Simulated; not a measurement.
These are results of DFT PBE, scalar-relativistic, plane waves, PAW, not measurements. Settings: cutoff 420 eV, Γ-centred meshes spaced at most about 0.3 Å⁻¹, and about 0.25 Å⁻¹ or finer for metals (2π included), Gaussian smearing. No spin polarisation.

These are static total energies at zero pressure.

Question: Order these relaxed structures of PtI4 by energy, lowest first, with the energy over the lowest of them.
A.

```xyz
5
Lattice="5.7265 0.0000 0.0000 0.0000 5.7265 0.0000 0.0000 0.0000 5.7265" Properties=species:S:1:pos:R:3 pbc="T T T"
Pt    0.0000    0.0000    0.0000
I     1.4978    4.2287    4.2287
I     4.2287    1.4978    4.2287
I     4.2287    4.2287    1.4978
I     1.4978    1.4978    1.4978
```

B.

```xyz
40
Lattice="6.9887 0.0000 0.0000 0.0000 14.2708 0.0000 0.0000 0.0000 16.1948" Properties=species:S:1:pos:R:3 pbc="T T T"
Pt    4.1283    9.7790   11.1645
Pt    0.6339   11.6272    5.0304
Pt    6.3548    2.6436   11.1645
Pt    2.8604    4.4918    5.0304
Pt    2.8604    2.6436   13.1278
Pt    4.1283   11.6272    3.0670
Pt    6.3548    4.4918    3.0670
Pt    0.6339    9.7790   13.1278
I     1.5597    6.0200    3.0071
I     5.2860    6.0968    1.1961
I     4.1258    4.1365   11.2563
I     5.1970    8.1740    9.2935
I     1.9347   13.1554    3.0071
I     0.4227    2.9009    1.1167
I     3.0716   11.3699    9.2142
I     1.7026    8.1740   14.9987
I     0.4227    4.2345    9.2142
I     6.3572   10.1343    3.1589
I     3.9170    4.2345   15.0781
I     3.0716   10.0363    1.1167
I     1.7917    6.0968    6.9013
I     2.8629   10.1343    4.9385
I     1.7917    1.0386   14.9987
I     6.3572   11.2719   11.2563
I     4.1258    2.9989    3.1589
I     3.9170    2.9009    6.9807
I     0.6315    2.9989    4.9385
I     1.5597    1.1154   11.1046
I     5.0540    6.0200    5.0903
I     5.2860    1.0386    9.2935
I     5.4290    8.2508   13.1877
I     6.5660   11.3699   15.0781
I     1.9347    8.2508   11.1046
I     1.7026   13.2322    6.9013
I     2.8629   11.2719   13.0359
I     5.0540    1.1154   13.1877
I     6.5660   10.0363    6.9807
I     0.6315    4.1365   13.0359
I     5.1970   13.2322    1.1961
I     5.4290   13.1554    5.0903
```

C.

```xyz
5
Lattice="-2.8166 2.8166 5.5603 2.8166 -2.8166 5.5603 2.8166 2.8166 -5.5603" Properties=species:S:1:pos:R:3 pbc="T T T"
Pt    0.0000    0.0000    0.0000
I     0.0000    0.0000    2.6209
I     0.0000    0.0000    8.4996
I     0.0000    2.8166    0.0000
I     2.8166    0.0000    0.0000
```

Answer: B (0 meV/atom), C (192 meV/atom), A (316 meV/atom). Forms: B Pbca; C I4/mmm; A P-43m. Counting I atoms around Pt (those within 1.25 times the shortest such distance or 1.15 times the sum of covalent radii): B has Pt 6; C has Pt 6; A has Pt 4. Origin: A and C, invented; B, reached from a Materials Project cell.

No dispersion correction is applied, so the spacing and binding between layers, chains or molecules are poorly described (Pbca, I4/mmm, P-43m), and this can change margins and order among such cells. These runs have no spin–orbit coupling, which can matter for I and Pt. Cells relaxed within their symmetry can be saddle points. Some structure types and database cells were kept out of the candidates from the start, so a known form may be missing.
